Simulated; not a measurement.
CeSi: settings compared

input.yaml:

```yaml
crystal:
  lattice:
    - [8.302243, 0.0, 0.0]
    - [0.0, 3.956173, 0.0]
    - [0.0, 0.0, 5.953365]
  atoms:
    - { symbol: Si, position: [0.0336, 0.25, 0.6205] }
    - { symbol: Si, position: [0.4664, 0.75, 0.1205] }
    - { symbol: Si, position: [0.5336, 0.25, 0.8795] }
    - { symbol: Si, position: [0.9664, 0.75, 0.3795] }
    - { symbol: Ce, position: [0.1794, 0.25, 0.113] }
    - { symbol: Ce, position: [0.3206, 0.75, 0.613] }
    - { symbol: Ce, position: [0.6794, 0.25, 0.387] }
    - { symbol: Ce, position: [0.8206, 0.75, 0.887] }
  symmetry: { tolerance: 0.0003 }
kpoints:
  mp_grid: { grid: [2, 5, 3], shift: [0, 0, 0] }
magnetization:
  spin_polarized: false
scf:
  occupations: { method: fermi_dirac, width: 0.0162 }
hamiltonian:
  pseudopotentials: { kind: paw }
  xc: r2scan
basis:
  ecutwfc: 500
output:
  forces: true
  stress: true
  eigenvalues: true
  write_density: true
  write_potential: true
  elf: true
  volumetric_format: npy
relax:
  max_steps: 40
  cell: {}
```

The command:

```bash
dft run input.yaml --threads 1 --pin off --max-ram 2560MiB --backend cpu --events-out ev --progress --plain --runs-dir out
```

Origin of the cell: a database entry, scaled a little.

Output of this run (shortened):

```
SCF iter   1: F=—  HF=-28935.787960 eV  Δρ=1.45e-1  dr2=2.29e1  dr2_τ=2.12e-1  defer=79
SCF iter   2: F=—  HF=-28923.026861 eV  Δρ=7.43e-2  dr2=5.36e0  dr2_τ=7.95e-1  defer=359
SCF iter   3: F=—  HF=-28922.094800 eV  Δρ=1.78e-2  dr2=6.04e-1  dr2_τ=2.48e-2  defer=353
SCF iter   4: F=—  HF=-28920.143954 eV  Δρ=7.61e-3  dr2=1.74e-1  dr2_τ=4.93e-3  defer=142
SCF iter   5: F=—  HF=-28920.207664 eV  Δρ=4.63e-3  dr2=6.26e-2  dr2_τ=2.36e-4  defer=112
[… 5 lines left out …]
SCF iter  11: F=—  HF=-28920.219686 eV  Δρ=1.63e-4  dr2=4.56e-5  dr2_τ=1.53e-5  defer=112
SCF iter  12: F=—  HF=-28920.219322 eV  Δρ=1.02e-4  dr2=2.45e-5  dr2_τ=3.81e-7  defer=112
SCF iter  13: F=—  HF=-28920.219090 eV  Δρ=1.14e-5  dr2=4.14e-7  dr2_τ=5.27e-9  defer=112
SCF iter  14: F=—  HF=-28920.219089 eV  Δρ=4.44e-6  dr2=4.73e-8  dr2_τ=1.71e-9  defer=112
SCF iter  15: F=-28920.219089 eV  HF=-28920.219089 eV  Δρ=5.19e-6  dr2=3.51e-8  dr2_τ=7.28e-10
relax step   1: F+E_penalty+E_count = -28920.219089 eV  Δ(F+E_penalty+E_count) = +0.000e0 eV  max|allowed force component| = 1.195e-1 eV/Å  Δτ_max = 0.0000 Å  P = -4.261 GPa  Ω = 195.539 Å³ […]
relax step   2: F+E_penalty+E_count = -28920.247619 eV  Δ(F+E_penalty+E_count) = -2.853e-2 eV  max|allowed force component| = 2.423e-1 eV/Å  Δτ_max = 0.0453 Å  P = +4.190 GPa  Ω = 176.131 Å³ […]
relax step   3: F+E_penalty+E_count = -28920.381474 eV  Δ(F+E_penalty+E_count) = -1.339e-1 eV  max|allowed force component| = 5.114e-2 eV/Å  Δτ_max = 0.0298 Å  P = -0.452 GPa  Ω = 185.340 Å³ […]
relax step   4: F+E_penalty+E_count = -28920.383716 eV  Δ(F+E_penalty+E_count) = -2.242e-3 eV  max|allowed force component| = 1.791e-2 eV/Å  Δτ_max = 0.0089 Å  P = +0.041 GPa  Ω = 184.222 Å³ […]
relax step   5: F+E_penalty+E_count = -28920.383877 eV  Δ(F+E_penalty+E_count) = -1.613e-4 eV  max|allowed force component| = 2.812e-3 eV/Å  Δτ_max = 0.0033 Å  P = -0.003 GPa  Ω = 184.333 Å³ […]
relax step   6: F+E_penalty+E_count = -28920.382486 eV  Δ(F+E_penalty+E_count) = +1.391e-3 eV  max|allowed force component| = 2.852e-3 eV/Å  Δτ_max = 0.0000 Å  P = -0.008 GPa  Ω = 184.333 Å³  stress off target by 3.18e-2 GPa […]
SCF 7 converged in 8 iterations: F = -28920.382486 eV  dr2 = 1.30e-12
basis re-selected at this cell: Δ(F+E_penalty+E_count) = +1.391e-3 eV, ΔP = -0.006 GPa vs the last step (what re-selecting the basis moved, of the pressure what is left beyond the Pulay corre […]
SCF converged after 8 iterations
Free energy (F): -28920.382486 eV
Harris-Foulkes:  -28920.382486 eV  (|F-HF|=7.28e-12)
Internal energy: -28920.369223 eV  (E = F + TS)
E sigma→0 (E₀):  -28920.375854 eV
Entropy (-TS):   -0.013264 eV (-1.658 meV/atom)
Fermi energy:    12.337609 eV
--- Per-component energies (eV) ---
  E_band       = -41.401046
  E_kinetic    = 1671.360110
  E_local      = -1602.983684  (includes V_loc(G=0)·N_el)
  E_nonlocal   = -112.162292
  E_hartree    = 537.017760
  E_xc         = -1096.468969
  E_vxc        = -1328.181663  (∫ρ·V_xc dr)
  E_paw        = -24047.987528  (= ΣΔE_a)
  E_vpaw       = 188.904474  (= ΣTr[D̂ρ^β])
  E_aug_tail   = 0.000019  (compensation charges beyond the density's cutoff)
  E_vtau       = 67.626458  (kinetic-family band-sum trace: ∫τ·v_τ [+ j·A + Jᵃ·Aᵃ] dr)
  E_ewald      = -4269.168412
  E_core_change = 0.023775  (= ΣΔE_core)
  E_smearing   = -0.013264  (= −TS)
  Σ components = -28920.382486   (vs F -28920.382486, Δ=0.00e0)
--- Forces (eV/Å), atoms counted from 1 ---
  atom   1  Si    -0.000716     0.000000    -0.000134
  atom   2  Si     0.000716     0.000000    -0.000134
  atom   3  Si    -0.000716    -0.000000     0.000134
  atom   4  Si     0.000716    -0.000000     0.000134
  atom   5  Ce     0.000482    -0.000000    -0.002852
  atom   6  Ce    -0.000482    -0.000000    -0.002852
  atom   7  Ce     0.000482     0.000000     0.002852
  atom   8  Ce    -0.000482     0.000000     0.002852
  max |Σ_I F_I| component: 2.17e-19 eV/Å
--- Stress (GPa, compression-positive) ---
       -0.007440      -0.000000       0.000000
       -0.000000       0.013834       0.000000
        0.000000       0.000000      -0.031834
  P = ⅓ Tr σ = -0.0085 GPa (-0.085 kbar)
--- Relaxed structure (5 steps of the walk, 5 accepted, 1 SCFs on fresh bases) ---
  F+E_penalty+E_count = -28920.382486 eV   max|allowed force component| = 2.852e-3 eV/Å   (the final SCF, on the basis selected at the relaxed cell)
  cell:  # Å, volume = 184.3330 Å³
    - [8.189753, 0.0, 0.0]
    - [0.0, 3.865322, 0.0]
    - [0.0, 0.0, 5.822997]
  atoms:
    - { symbol: Si, position: [0.034576, 0.250000, 0.621497] }
    - { symbol: Si, position: [0.465424, 0.750000, 0.121497] }
    - { symbol: Si, position: [0.534576, 0.250000, 0.878503] }
    - { symbol: Si, position: [0.965424, 0.750000, 0.378503] }
    - { symbol: Ce, position: [0.180807, 0.250000, 0.115929] }
    - { symbol: Ce, position: [0.319193, 0.750000, 0.615929] }
    - { symbol: Ce, position: [0.680807, 0.250000, 0.384071] }
    - { symbol: Ce, position: [0.819193, 0.750000, 0.884071] }
```

The same input was run again with these changes:

1. `hamiltonian.xc` r2scan → pbe
2. `basis.ecutwfc` 500 → "18.4 Ry"; `scf.occupations.method` fermi_dirac → methfessel_paxton; `scf.occupations.width` 0.0162 → 0.005
3. `scf.eigensolver.kind` default → davidson; `basis.precision` default → f64

```
 run        end  SCF iterations  volume (Å³/atom)  max force component (eV/Å)  moment (μB)  ΔE(σ→0) (meV/atom)
base  converged              60             23.04                       0.003            –                   0
   1  converged              51             23.05                       0.001            –                   –
   2  converged             140             23.12                       0.001            –              206.63
   3  converged              59             23.04                       0.003            –                0.00
```

Energies are compared only where functional, datasets, charge and starting cell are the same.

Not properties of the system: run 2 (too coarse or loose: `basis.ecutwfc` = "18.4 Ry").

Caveats of the base run: f shells without a U or exact exchange are poorly placed; no spin polarisation, so a magnetic state may lie lower; no spin-orbit coupling, though heavy elements are present; the k mesh is coarse if the cell is a metal; the relaxation held the start's symmetry, so the end may be a saddle point.

Run 2: the cutoff lies below the datasets' advice.

The base run took 2.3 min on 1 thread of Intel(R) Xeon(R) 6975P-C (Granite Rapids) (shared host), peak memory 0.97 GiB, from the program's own first density.
